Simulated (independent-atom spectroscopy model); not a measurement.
# MnHO₂: photoelectron survey

Material: MnHO₂, density 4.189 g/cm³ (from a cell in the Crystallography Open Database). Simulated without chemical shifts from Dirac-Slater cross sections, dipole angular factors and TPP-2M paths; analyser transmission is flat. The TPP-2M gap parameter is set to 0, which shortens the paths if the solid is an insulator. Listed are full shells bound by more than 14 eV, with kinetic energy above 150 eV and area above 1 % of the strongest (a doublet is listed only if both partners pass the cuts on binding and kinetic energy, and then whole if its stronger partner passes 1 %); Auger lines and the 2s levels of N, O and F are left out, and shallow levels are bands in real solids.

Conditions: photon energy 1486.7 eV, 54.7° between source and analyser.

| binding energy (eV) | assignment | relative intensity |
| --- | --- | --- |
| 47.2 | Mn 3p | 23.7 |
| 82.3 | Mn 3s | 11.1 |
| 532.0 | O 1s | 71.5 |
| 638.7 | Mn 2p3/2 | 100.0 |
| 649.9 | Mn 2p1/2 | 51.3 |
| 769.1 | Mn 2s | 42.5 |

Q: How do the shares of the listed intensity compare with the atomic fractions?

A: Mn: 76.2 % of the intensity, 25.0 % of the atoms; O: 23.8 % of the intensity, 50.0 % of the atoms. Subshell cross sections and mean free paths differ from peak to peak. No peak is listed for H (not excited, outside the range or under the cut).
